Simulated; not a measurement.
A plane-wave DFT run (scalar-relativistic PAW potentials unless the input names others): input and command.

```yaml
crystal:
  lattice:
    - [0.0, 2.6782590749, 2.6782590749]
    - [2.6782590749, 0.0, 2.6782590749]
    - [2.6782590749, 2.6782590749, 0.0]
  atoms:
    - { symbol: Zn, position: [0.0, 0.0, 0.0], spin: 2.0 }
    - { symbol: S, position: [0.6691615356, 0.7769461548, 0.7769461548] }
basis:
  ecutwfc: 420
kpoints:
  mp_grid: { grid: [10, 10, 10] }
hamiltonian:
  xc: pbesol
scf:
  occupations: { method: gaussian, width: 0.05 }
  max_iter: 60
output:
  forces: true
  eigenvalues: true
  stress: true
```

```bash
dft run input.yaml --threads 1 --pin off --max-ram 2560MiB --backend cpu --events-out ev --progress --plain --runs-dir out
```

Q: What is wrong with this input?

A: The program refuses it, because of a moment without spin polarisation (crystal.atoms[0].spin: not typed → 2.0). Without that key it is accepted.

Abridged log:
```
Error: inconsistent input (magnetization.spin_polarized): false but per-atom `spin:`, `per_species`, `initial_magnetization`, `magnetic_field`, or `spin_locking` is set
```